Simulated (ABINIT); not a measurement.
The system is TaC.

```xyz
2
Lattice="0.0000 2.2230 2.2230 2.2230 0.0000 2.2230 2.2230 2.2230 0.0000" Properties=species:S:1:pos:R:3 pbc="T T T"
Ta    0.0000    0.0000    0.0000
C     2.2230    2.2230    2.2230
```

Base run:

* Program: ABINIT 10.8.3 (patched build)
* Functional: LDA
* Potentials or basis: JTH PAW PBE v2.0
* Cutoff: 626 eV
* k mesh: 10 × 10 × 10
* Occupations: fermi-dirac, width 0.05 eV
* Spin: no spin polarisation

Its results: band gap on the k mesh none (metal or under the smearing width); pressure -7.4 GPa.

**Question.** The run is repeated on the same cell with these changes: functional from LDA to PW91. What comes out?

**Answer.** Band gap on the k mesh none (metal or under the smearing width); pressure 6.5 GPa.

PW91 binds less tightly than LDA, so the same cell stands under more pressure.

Caveats: the PAW data sets were made with another functional, which shifts forces and pressure a little.

Wall times with 2 atoms in the input: LDA single point, 22 s; PW91 single point, 29 s. They ran on one thread of Arm Neoverse V1. Launch command: `abinit run.abi > log 2>&1`. This isn't a like-for-like benchmark. The hosts were shared with other jobs, which can slow a run.
